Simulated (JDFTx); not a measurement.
# ZrSe2 (P-3m1) in JDFTx: further runs

Aim: see how the results for ZrSe2 move with the level of theory and the settings. Levels: GLLB-SC, PBE, LDA. Tasks: single point, Wannier functions, band structure.

Everything below comes from runs of JDFTx 1.7.0 (patched build). Logs are shortened: lines on timing, memory, paths and dates and some standing lists are left out, and cuts for length are marked. The log counts tension as positive stress, the text compression.

**What was measured.**

From “Stress-Tuned Optical Transitions in Layered 1T-MX2 (M= Hf, Zr, Sn; X= S, Se) Crystals”, 2022, arxiv:2210.12074, for a bulk crystal of ZrSe2: band gap 1.2 eV (indirect).

The runs below are set against these values where they give the same quantity.

### Step 1. The crystal as given

It takes space group P-3m1 (No. 164, trigonal). The conventional cell has a = 3.798 Å, b = 3.798 Å, c = 6.192 Å, α = 90.00°, β = 90.00°, γ = 120.00°. Zr (site symmetry -3m) is surrounded by 6 Se at 2.68 Å. Se (site symmetry 3m) is surrounded by 3 Zr at 2.68 Å.

### Step 2. Single point, GLLB-SC

The input, ZrSe2.in:

```
lattice Hexagonal 7.1771798213 11.7011841637
coords-type Lattice
ion Zr     0.0000000000     0.0000000000     0.0000000000 1
ion Se     0.6666666667     0.3333333333     0.7500000000 1
ion Se     0.3333333333     0.6666666667     0.2500000000 1

ion-species pseudo/Zr.upf
ion-species pseudo/Se.upf
elec-cutoff 43 344
elec-ex-corr orb-GLLBsc
kpoint-folding 6 6 4
elec-n-bands 30
electronic-SCF nIterations 100 energyDiffThreshold 1e-09 residualThreshold 1e-05
electronic-minimize nIterations 30 energyDiffThreshold 1e-7
converge-empty-states yes
forces-output-coords Cartesian

dump-name run.$VAR
dump End Ecomponents EigStats BandEigs Kpoints Forces
```

Potentials or basis: PseudoDojo-SR-PBE-0.5-standard.

Started as:

```
$ jdftx -c 1 -i ZrSe2.in -o ZrSe2.out
```

The program printed:

```text
*************** JDFTx 1.7.0 (patched build) ***************

Input parsed successfully to the following command list (including defaults):
[... the input with its defaults ...]

---------- Setting up symmetries ----------

Found 24 point-group symmetries of the bravais lattice
Found 12 space-group symmetries with basis
Applied RMS atom displacement 3.38336e-10 bohrs to make symmetries exact.

---------- Initializing the Grid ----------
R =
[      7.17718     -3.58859            0  ]
[            0      6.21562            0  ]
[            0            0      11.7012  ]
unit cell volume = 521.997
G =
[   0.875439   0.505435         -0  ]
[          0    1.01087          0  ]
[          0         -0    0.53697  ]
Minimum fftbox size, Smin = [  60  60  100  ]
Chosen fftbox size, S = [  60  60  100  ]

---------- Initializing tighter grid for wavefunction operations ----------
R =
[      7.17718     -3.58859            0  ]
[            0      6.21562            0  ]
[            0            0      11.7012  ]
unit cell volume = 521.997
G =
[   0.875439   0.505435         -0  ]
[          0    1.01087          0  ]
[          0         -0    0.53697  ]
Minimum fftbox size, Smin = [  44  44  72  ]
Chosen fftbox size, S = [  48  48  72  ]

---------- Exchange Correlation functional ----------
Initalized GLLB-sc GGA exchange potential.
Initalized PBEsol GGA correlation.

---------- Setting up pseudopotentials ----------
Width of ionic core gaussian charges (only for fluid interactions / plotting) set to 0

Reading pseudopotential file 'pseudo/Zr.upf':
  'Zr' pseudopotential, 'PBE' functional
  Generated using ONCVPSP code by D. R. Hamann
  12 valence electrons, 4 orbitals, 6 projectors, 1001 radial grid points, with lMax = 2
    4S    l: 0   occupation:  2.0   eigenvalue: -2.003021
    4P    l: 1   occupation:  6.0   eigenvalue: -1.192945
    4D    l: 2   occupation:  2.0   eigenvalue: -0.132262
    5S    l: 0   occupation:  2.0   eigenvalue: -0.163149
  WARNING: Ignoring core density because that is not supported by the orbital-dependent functional.
  Core radius for overlap checks: 1.48 bohrs.

Reading pseudopotential file 'pseudo/Se.upf':
  'Se' pseudopotential, 'PBE' functional
  Generated using ONCVPSP code by D. R. Hamann
  16 valence electrons, 3 orbitals, 6 projectors, 1001 radial grid points, with lMax = 2
    3D    l: 2   occupation: 10.0   eigenvalue: -1.952304
    4S    l: 0   occupation:  2.0   eigenvalue: -0.635300
    4P    l: 1   occupation:  4.0   eigenvalue: -0.239292
  WARNING: Ignoring core density because that is not supported by the orbital-dependent functional.
  Core radius for overlap checks: 1.83 bohrs.

Initialized 2 species with 3 total atoms.

Folded 1 k-points by 6x6x4 to 144 k-points.

---------- Setting up k-points, bands, fillings ----------
Reduced to 24 k-points under symmetry.
Computing the number of bands and number of electrons
Calculating initial fillings.
nElectrons:  44.000000   nBands: 30   nStates: 24

----- Setting up reduced wavefunction bases (one per k-point) -----
average nbasis = 7030.049 , ideal nbasis = 7030.153

---------- Setting up ewald sum ----------
Optimum gaussian width for ewald sums = 2.674726 bohr.
Real space sum over 1521 unit cells with max indices [  6  6  4  ]
Reciprocal space sum over 2873 terms with max indices [  6  6  8  ]

---------- Allocating electronic variables ----------
Initializing wave functions:  linear combination of atomic orbitals
Note: number of bands (30) exceeds available atomic orbitals (28)
Initializing semi-local functional for LCAO:
Initalized PBE GGA exchange.
Initalized PBE GGA correlation.
Zr pseudo-atom occupations:   s ( 2 2 )  p ( 6 )  d ( 2 )
Se pseudo-atom occupations:   s ( 2 )  p ( 4 )  d ( 10 )
	FillingsUpdate:  mu: +0.311380203  nElectrons: 44.000000
LCAOMinimize: Iter:   0  Etot: -263.9838344921552675  |grad|_K:  5.436e-03  alpha:  1.000e+00
	FillingsUpdate:  mu: +0.321296053  nElectrons: 44.000000
LCAOMinimize: Iter:   1  Etot: -264.0253558706908734  |grad|_K:  4.218e-03  alpha:  7.086e-02  linmin: -3.070e-01  cgtest:  9.427e-01
LCAOMinimize: Encountered beta<0, resetting CG.
[... 5 lines of inner loops ...]
LCAOMinimize: 	Step failed: resetting search direction.
	FillingsUpdate:  mu: +0.362060030  nElectrons: 44.000000
LCAOMinimize: Iter:   3  Etot: -264.0722239801885394  |grad|_K:  1.171e-03  alpha:  0.000e+00
LCAOMinimize: None of the convergence criteria satisfied after 3 iterations.

-------- Electronic minimization -----------
Will mix electronic density at each iteration.
Turning off total energy convergence threshold for potential-only functionals.
SCF: Cycle:  0   Etot~: -263.733327607630827   dEtot~: -8.295e-02   |Residual|: 3.492e-01   |deigs|: 7.800e-02
SCF: Cycle:  1   Etot~: -263.872845036824629   dEtot~: -1.395e-01   |Residual|: 1.202e-01   |deigs|: 4.051e-02
SCF: Cycle:  2   Etot~: -263.835793318293213   dEtot~: +3.705e-02   |Residual|: 6.465e-02   |deigs|: 1.870e-02
SCF: Cycle:  3   Etot~: -263.866813144406592   dEtot~: -3.102e-02   |Residual|: 1.526e-02   |deigs|: 1.162e-02
SCF: Cycle:  4   Etot~: -263.855666980042997   dEtot~: +1.115e-02   |Residual|: 1.163e-02   |deigs|: 4.588e-03
SCF: Cycle:  5   Etot~: -263.862964128502256   dEtot~: -7.297e-03   |Residual|: 3.751e-03   |deigs|: 2.748e-03
SCF: Cycle:  6   Etot~: -263.859938168926078   dEtot~: +3.026e-03   |Residual|: 2.639e-03   |deigs|: 1.366e-03
SCF: Cycle:  7   Etot~: -263.861618139384973   dEtot~: -1.680e-03   |Residual|: 8.654e-04   |deigs|: 5.889e-04
SCF: Cycle:  8   Etot~: -263.860942030940578   dEtot~: +6.761e-04   |Residual|: 3.532e-04   |deigs|: 2.755e-04
SCF: Cycle:  9   Etot~: -263.861247868727105   dEtot~: -3.058e-04   |Residual|: 2.897e-04   |deigs|: 1.275e-04
SCF: Cycle: 10   Etot~: -263.861103781955649   dEtot~: +1.441e-04   |Residual|: 4.439e-05   |deigs|: 7.687e-05
SCF: Cycle: 11   Etot~: -263.861163523548726   dEtot~: -5.974e-05   |Residual|: 9.977e-05   |deigs|: 3.729e-05
SCF: Cycle: 12   Etot~: -263.861130035337396   dEtot~: +3.349e-05   |Residual|: 3.587e-05   |deigs|: 2.660e-05
SCF: Cycle: 13   Etot~: -263.861141380799722   dEtot~: -1.135e-05   |Residual|: 5.149e-05   |deigs|: 1.416e-05
SCF: Cycle: 14   Etot~: -263.861132252403877   dEtot~: +9.128e-06   |Residual|: 3.519e-05   |deigs|: 1.006e-05
SCF: Cycle: 15   Etot~: -263.861126791796096   dEtot~: +5.461e-06   |Residual|: 2.185e-05   |deigs|: 7.811e-06
SCF: Cycle: 16   Etot~: -263.861127301285478   dEtot~: -5.095e-07   |Residual|: 2.228e-05   |deigs|: 5.044e-06
SCF: Cycle: 17   Etot~: -263.861124483340745   dEtot~: +2.818e-06   |Residual|: 2.029e-05   |deigs|: 3.989e-06
SCF: Cycle: 18   Etot~: -263.861122236092740   dEtot~: +2.247e-06   |Residual|: 1.526e-05   |deigs|: 3.551e-06
SCF: Cycle: 19   Etot~: -263.861123290959995   dEtot~: -1.055e-06   |Residual|: 1.514e-05   |deigs|: 2.570e-06
SCF: Cycle: 20   Etot~: -263.861120540751699   dEtot~: +2.750e-06   |Residual|: 9.299e-06   |deigs|: 2.419e-06
SCF: Cycle: 21   Etot~: -263.861120037039314   dEtot~: +5.037e-07   |Residual|: 7.787e-06   |deigs|: 1.665e-06
SCF: Converged (|Residual|<1.000000e-05 for 2 iters).

Setting wave functions to eigenvectors of Hamiltonian
Converging empty states (this may take a while): |deigs|: 9.558e-05

# Ionic positions in lattice coordinates:
ion Zr   0.000000000000000   0.000000000000000   0.000000000000000 1
ion Se   0.666666666666667   0.333333333333333   0.750000000000000 1
ion Se   0.333333333333333   0.666666666666667   0.250000000000000 1

# Forces in Cartesian coordinates:
force Zr   0.000000000000000  -0.000000000000000   0.000000000000000 1
force Se   0.000000000000000   0.000000000000000  -0.096885361523827 1
force Se  -0.000000000000000  -0.000000000000000   0.096885361523825 1

# Energy components:
   Eewald =     -158.8783970007475546
       EH =       84.7431495195447297
     Eloc =     -229.7041641926635123
      Enl =      -97.3388125845482364
      Exc =      -28.7653482076421838
       KE =      166.0824524290174224
-------------------------------------
     Etot =     -263.8611200370393135

IonicMinimize: Iter:   0  Etot: -263.861120037039314  |grad|_K:  4.567e-02
IonicMinimize: None of the convergence criteria satisfied after 0 iterations.

#--- Lowdin population analysis ---
# oxidation-state Zr +1.035
# oxidation-state Se -0.450 -0.450

Dumping 'run.eigStats' ...
	eMin: -1.470946 at state 0 ( [ +0.000000 +0.000000 +0.000000 ] spin 0 )
	HOMO: +0.286488 at state 0 ( [ +0.000000 +0.000000 +0.000000 ] spin 0 )
	mu  : +0.304177
	LUMO: +0.322677 at state 13 ( [ +0.000000 +0.500000 +0.500000 ] spin 0 )
	eMax: +0.646189 at state 8 ( [ +0.000000 +0.333333 +0.250000 ] spin 0 )
	HOMO-LUMO gap: +0.036190
	Optical gap  : +0.063319 at state 0 ( [ +0.000000 +0.000000 +0.000000 ] spin 0 )
Done!
[note: without smearing the FillingsUpdate lines are those of the first guess, not of the final state]
[note: this functional has no energy, so the totals, forces and stress in the log carry no meaning]
```

It took 7.1 min on 1 thread of Arm Neoverse V1, shared host; peak memory 0.24 GiB.

Results:

```
Band gap on the k mesh, Kohn-Sham part alone : 0.98 eV, indirect (least direct gap 1.72 eV)
Loewdin charges                              : Zr +1.03; Se -0.45 e
```

Caveat: the gap lacks the derivative discontinuity; a model potential gives levels but no total energy.

### Step 3. Wannier functions, PBE

The input, wannier.in:

```
lattice Hexagonal 7.1771798213 11.7011841637
coords-type Lattice
ion Zr     0.0000000000     0.0000000000     0.0000000000 1
ion Se     0.6666666667     0.3333333333     0.7500000000 1
ion Se     0.3333333333     0.6666666667     0.2500000000 1

ion-species pseudo/Zr.upf
ion-species pseudo/Se.upf
elec-cutoff 43 344
elec-ex-corr gga-PBE
kpoint-folding 5 5 3
elec-smearing Fermi 0.0018374661
elec-n-bands 30
forces-output-coords Cartesian

wannier-initial-state run.$VAR
wannier-dump-name wannier.$VAR
wannier localizationMeasure RealSpace bStart 14 saveWfnsRealSpace no
wannier-minimize nIterations 1000 energyDiffThreshold 1e-6
wannier-center Gaussian 0.7818 0.3542 0.7977 1.2
wannier-center Gaussian 0.4608 0.7782 0.2851 1.2
wannier-center Gaussian 0.6927 0.2322 0.7082 1.2
wannier-center Gaussian 0.3540 0.5888 0.2035 1.2
wannier-center Gaussian 0.6351 0.4364 0.7372 1.2
wannier-center Gaussian 0.3015 0.7456 0.2051 1.2
wannier-center Gaussian 0.5638 0.2715 0.8125 1.2
wannier-center Gaussian 0.2109 0.5927 0.2860 1.2
```

Potentials or basis: PseudoDojo-SR-PBE-0.5-standard.

Started as:

```
$ wannier -c 1 -i wannier.in -o wannier.out
```

The program printed:

```text
*************** JDFTx 1.7.0 (patched build) ***************

Input parsed successfully to the following command list (including defaults):
[... the input with its defaults ...]

---------- Setting up symmetries ----------

Found 24 point-group symmetries of the bravais lattice
Found 12 space-group symmetries with basis
Applied RMS atom displacement 3.38336e-10 bohrs to make symmetries exact.

---------- Initializing the Grid ----------
R =
[      7.17718     -3.58859            0  ]
[            0      6.21562            0  ]
[            0            0      11.7012  ]
unit cell volume = 521.997
G =
[   0.875439   0.505435         -0  ]
[          0    1.01087          0  ]
[          0         -0    0.53697  ]
Minimum fftbox size, Smin = [  60  60  100  ]
Chosen fftbox size, S = [  60  60  100  ]

---------- Initializing tighter grid for wavefunction operations ----------
R =
[      7.17718     -3.58859            0  ]
[            0      6.21562            0  ]
[            0            0      11.7012  ]
unit cell volume = 521.997
G =
[   0.875439   0.505435         -0  ]
[          0    1.01087          0  ]
[          0         -0    0.53697  ]
Minimum fftbox size, Smin = [  44  44  72  ]
Chosen fftbox size, S = [  48  48  72  ]

---------- Exchange Correlation functional ----------
Initalized PBE GGA exchange.
Initalized PBE GGA correlation.

---------- Setting up pseudopotentials ----------
Width of ionic core gaussian charges (only for fluid interactions / plotting) set to 0

Reading pseudopotential file 'pseudo/Zr.upf':
  'Zr' pseudopotential, 'PBE' functional
  Generated using ONCVPSP code by D. R. Hamann
  12 valence electrons, 4 orbitals, 6 projectors, 1001 radial grid points, with lMax = 2
    4S    l: 0   occupation:  2.0   eigenvalue: -2.003021
    4P    l: 1   occupation:  6.0   eigenvalue: -1.192945
    4D    l: 2   occupation:  2.0   eigenvalue: -0.132262
    5S    l: 0   occupation:  2.0   eigenvalue: -0.163149
  Core radius for overlap checks: 1.48 bohrs.

Reading pseudopotential file 'pseudo/Se.upf':
  'Se' pseudopotential, 'PBE' functional
  Generated using ONCVPSP code by D. R. Hamann
  16 valence electrons, 3 orbitals, 6 projectors, 1001 radial grid points, with lMax = 2
    3D    l: 2   occupation: 10.0   eigenvalue: -1.952304
    4S    l: 0   occupation:  2.0   eigenvalue: -0.635300
    4P    l: 1   occupation:  4.0   eigenvalue: -0.239292
  Core radius for overlap checks: 1.83 bohrs.

Initialized 2 species with 3 total atoms.

Folded 1 k-points by 5x5x3 to 75 k-points.

---------- Setting up k-points, bands, fillings ----------
Reduced to 12 k-points under symmetry.
Computing the number of bands and number of electrons
Reading initial fillings from 'run.fillings'.
nElectrons:  44.000000   nBands: 30   nStates: 12

----- Setting up reduced wavefunction bases (one per k-point) -----
average nbasis = 7028.173 , ideal nbasis = 7030.153

---------- Setting up ewald sum ----------
Optimum gaussian width for ewald sums = 2.674726 bohr.
Real space sum over 1521 unit cells with max indices [  6  6  4  ]
Reciprocal space sum over 2873 terms with max indices [  6  6  8  ]

---------- Allocating electronic variables ----------
Reading eigenvalues from 'run.eigenvals'.
Initializing wave functions:  reading from 'run.wfns'

----- Initializing Supercell corresponding to k-point mesh -----
Lattice vector linear combinations in supercell:
[   5   0   0  ]
[   0   5   0  ]
[   0   0   3  ]
Supercell lattice vectors:
[  35.8859  -17.9429  0  ]
[  0  31.0781  0  ]
[  0  0  35.1036  ]

---------- Initializing Wannier Function solver ----------

---------- Initializing supercell grid for Wannier functions ----------
R =
[      35.8859     -17.9429            0  ]
[            0      31.0781            0  ]
[            0            0      35.1036  ]
unit cell volume = 39149.8
G =
[   0.175088   0.101087         -0  ]
[          0   0.202174          0  ]
[          0         -0    0.17899  ]
Minimum fftbox size, Smin = [  108  108  104  ]
Chosen fftbox size, S = [  108  108  108  ]
Constructing Wigner-Seitz cell: 8 faces (6 quadrilaterals, 2 hexagons)
nbasis = 8809 for k = [   0.000   0.000   0.000  ]
nbasis = 527113 for k = [   0.000   0.000   0.000  ]

WannierMinimize: Iter:   0  Omega:  6.657663188359830e+01  |grad|_K:  2.241e+00
WannierMinimize: Iter:   1  Omega:  6.602090531508632e+01  |grad|_K:  1.373e+00  alpha:  2.208e-01  linmin: -3.294e-03
WannierMinimize: Iter:   2  Omega:  6.583488176173691e+01  |grad|_K:  8.230e-01  alpha:  1.000e+00  linmin: -3.163e-01
WannierMinimize: Iter:   3  Omega:  6.575667187361960e+01  |grad|_K:  5.898e-01  alpha:  1.000e+00  linmin: -3.292e-02
WannierMinimize: Iter:   4  Omega:  6.572781082014667e+01  |grad|_K:  4.545e-01  alpha:  1.000e+00  linmin: -3.001e-02
WannierMinimize: Iter:   5  Omega:  6.571091735174939e+01  |grad|_K:  3.116e-01  alpha:  1.000e+00  linmin: -5.381e-01
WannierMinimize: Iter:   6  Omega:  6.568999937030077e+01  |grad|_K:  2.977e-01  alpha:  1.000e+00  linmin: -2.238e-01
WannierMinimize: Iter:   7  Omega:  6.567193808390428e+01  |grad|_K:  4.458e-01  alpha:  1.000e+00  linmin: -9.533e-02
WannierMinimize: Iter:   8  Omega:  6.564684857872477e+01  |grad|_K:  3.941e-01  alpha:  1.000e+00  linmin: -1.860e-01
WannierMinimize: Iter:   9  Omega:  6.560461923771886e+01  |grad|_K:  5.167e-01  alpha:  1.000e+00  linmin: -8.471e-02
[... 84 further cycles ...]
WannierMinimize: Iter:  94  Omega:  6.365298479677220e+01  |grad|_K:  1.208e-02  alpha:  1.000e+00  linmin: -1.001e-01
WannierMinimize: Iter:  95  Omega:  6.365295497377533e+01  |grad|_K:  1.506e-02  alpha:  1.000e+00  linmin: -5.851e-02
WannierMinimize: Iter:  96  Omega:  6.365293341105899e+01  |grad|_K:  1.956e-02  alpha:  1.000e+00  linmin:  2.820e-02
WannierMinimize: Iter:  97  Omega:  6.365291517388840e+01  |grad|_K:  7.672e-03  alpha:  1.000e+00  linmin: -3.271e-01
WannierMinimize: Iter:  98  Omega:  6.365290871183092e+01  |grad|_K:  4.869e-03  alpha:  1.000e+00  linmin: -3.295e-01
WannierMinimize: Iter:  99  Omega:  6.365290529554813e+01  |grad|_K:  4.708e-03  alpha:  1.000e+00  linmin: -2.398e-01
WannierMinimize: Iter: 100  Omega:  6.365290298280715e+01  |grad|_K:  8.771e-03  alpha:  1.000e+00  linmin:  8.900e-02
WannierMinimize: Iter: 101  Omega:  6.365290020472521e+01  |grad|_K:  2.811e-03  alpha:  1.000e+00  linmin: -2.064e-01
WannierMinimize: Iter: 102  Omega:  6.365289953086732e+01  |grad|_K:  2.088e-03  alpha:  1.000e+00  linmin: -4.651e-01
WannierMinimize: Iter: 103  Omega:  6.365289864078655e+01  |grad|_K:  2.234e-03  alpha:  1.000e+00  linmin: -2.801e-01
WannierMinimize: Converged (|Delta Omega|<1.000000e-06 for 2 iters).

Optimum spread:
	Omega:  6.365289864078655e+01
	OmegaI: 5.542140317028232e+01

Centers in lattice coords:
	[ 0.751718 0.248828 0.823294 ] spread: 8.09223 bohr^2
	[ 0.503038 0.751526 0.176777 ] spread: 8.088 bohr^2
	[ 0.666459 0.333125 0.696649 ] spread: 7.54716 bohr^2
	[ 0.248703 0.497106 0.176794 ] spread: 8.09408 bohr^2
	[ 0.751248 0.502934 0.823242 ] spread: 8.09171 bohr^2
	[ 0.248545 0.751256 0.176525 ] spread: 8.09502 bohr^2
	[ 0.497253 0.248428 0.823409 ] spread: 8.09531 bohr^2
	[ 0.333042 0.666801 0.30332 ] spread: 7.54938 bohr^2
Dumping 'wannier.mlwfH' ... done. Relative discarded imaginary part: 7.398890e-07
Done!
```

Wall time 1.9 min (1 thread of Arm Neoverse V2, shared host); peak memory 0.34 GiB.

Results:

```
Total Wannier spread : 17.82 Å² over 8 functions
```

Wannier centres (Å) and spreads (Å²):
```tsv
function	x	y	z	spread
1	2.382	0.818	5.098	2.266
2	0.483	2.472	1.095	2.265
3	1.899	1.096	4.314	2.113
4	0.001	1.635	1.095	2.267
5	1.898	1.654	5.098	2.266
6	-0.483	2.471	1.093	2.267
7	1.417	0.817	5.098	2.267
8	-0.001	2.193	1.878	2.114
```

Caveat: the k mesh is coarse (spacing up to 0.38 Å⁻¹), so the values aren't converged; the spread may have ended in a local minimum.

[end of part 1 of 2]
